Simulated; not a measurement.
# AlN: stiffness from a series of strains

```
CELL_PARAMETERS angstrom
3.11100 0.00000 0.00000
-1.55550 2.69421 0.00000
0.00000 0.00000 4.97800
ATOMIC_POSITIONS crystal
Al 0.33333 0.66667 0.00000
Al 0.66667 0.33333 0.50000
N 0.33333 0.66667 0.38500
N 0.66667 0.33333 0.88500
```

Atoms are numbered in the order listed.

The cell is COD entry 9008860, as deposited and not checked against the literature; nothing was relaxed.

These are results of DFT, PBEsol, all-electron LAPW, scalar-relativistic, not measurements.

Sampling and basis: a Γ-centred 11×11×6 k mesh, Fermi–Dirac smearing of 0.02 eV, basis error target 1 meV/atom, no spin polarisation.

The strain is applied along the Cartesian axes of the cell as listed (γ is the engineering shear, twice εxy = εyz = εzx). Fractional coordinates are held (clamped ions).

σ is the change of stress from the unstrained cell, whose pressure is 0.42 GPa (positive in compression); in σ tension is positive, so slopes are stress–strain coefficients at that pressure.

Only quantities that a quadratic follows smoothly over the whole series are listed; rougher ones are left out.

| γ | σxy (GPa) | σyz (GPa) |
| --- | --- | --- |
| -0.0300 | -5.32 | -3.78 |
| -0.0200 | -3.55 | -2.53 |
| -0.0100 | -1.77 | -1.27 |
| 0.0000 | 0.00 | 0.00 |
| 0.0200 | 3.56 | 2.55 |
| 0.0300 | 5.35 | 3.83 |

**Question.** Fit the series and read off the stiffness at zero strain.

**Answer.** Least-squares fits y = p0 + p1 x + p2 x² to the rows give σxy (GPa): p1 = 178, p2 = 14; σyz (GPa): p1 = 127, p2 = 30.

**Question.** One run, at γ = 0.0100, is withheld. Predict its row.

**Answer.** The fits give 1.78, 1.27; the run gave 1.78, 1.27.

Cost: 7 timed runs behind this (inputs of 4 atoms) took 65 s to 4.5 min of wall time each (median 2.1 min), on one thread of Arm Neoverse V1 or Intel Xeon 6975P-C (Granite Rapids). Launch command: `dft run input.yaml --threads 1 --pin off --max-ram 6144MiB --backend cpu --events-out ev --progress --plain --runs-dir out`. The hosts were shared, so the times are rough. The program was a development build.
